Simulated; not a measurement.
SbAs:

```
CELL_PARAMETERS angstrom
2.03271 1.17359 3.71659
-2.03271 1.17359 3.71659
0.00000 -2.34718 3.71659
ATOMIC_POSITIONS crystal
Sb 0.77090 0.77090 0.77090
As 0.22910 0.22910 0.22910
```

The cell is a database's computed one.

```yaml
Program: an electronic-structure code
Task: relaxation of cell and atoms
Functional: PBEsol
Potentials_or_basis: built-in PAW
Cutoff: "420 eV (not typed: the program's choice for these potentials)"
k_mesh: 8 × 8 × 8
Occupations: fermi-dirac, width 0.05 eV
Spin: no spin polarisation
```

At the start: volume 26.60 Å³/atom.

Question: How do energy, volume and symmetry change on relaxing?

Answer: It ends after 6 steps and the volume is 25.05 Å³/atom (-5.8 %); space group R3m (No. 160, to 0.05 Å).

Step by step:
```tsv
step	energy change (eV)	largest force (eV/Å)	volume (Å³)
1	0.0000	0.1003	53.20
2	-0.0141	0.0451	48.66
3	-0.0269	0.0140	50.28
4	-0.0288	0.0355	50.24
5	-0.0290	0.0051	50.10
6	-0.0284	0.0052	50.10
```

Final structure:
```cif
data_structure
_symmetry_space_group_name_H-M 'P 1'
_symmetry_Int_Tables_number 1
_cell_length_a 4.2224
_cell_length_b 4.2224
_cell_length_c 4.2224
_cell_angle_alpha 57.441
_cell_angle_beta 57.441
_cell_angle_gamma 57.441
_cell_volume 50.10
loop_
_atom_site_label
_atom_site_type_symbol
_atom_site_fract_x
_atom_site_fract_y
_atom_site_fract_z
_atom_site_occupancy
Sb1 Sb 0.76676 0.76676 0.76676 1
As1 As 0.23325 0.23325 0.23325 1
```

Caveat: the plane-wave basis is chosen anew once the cell has moved, so the energies of steps on either side of that aren't comparable; the PAW data sets come from PBE, with cores solved anew for the run's functional, which leaves a small shift of forces and pressure.

Time and hardware: the PBEsol cell relaxation behind this (2 atoms in its input) took 22 s (wall time) on 2 threads of Intel Xeon Platinum 8259CL (Skylake/Cascade Lake), with a peak memory of 0.44 GiB. Command: `dft run input.yaml --threads 2 --pin off --max-ram 5632MiB --backend cpu --events-out ev --progress --plain --runs-dir out`. The host was shared, so the time is rough. The program was a development build.
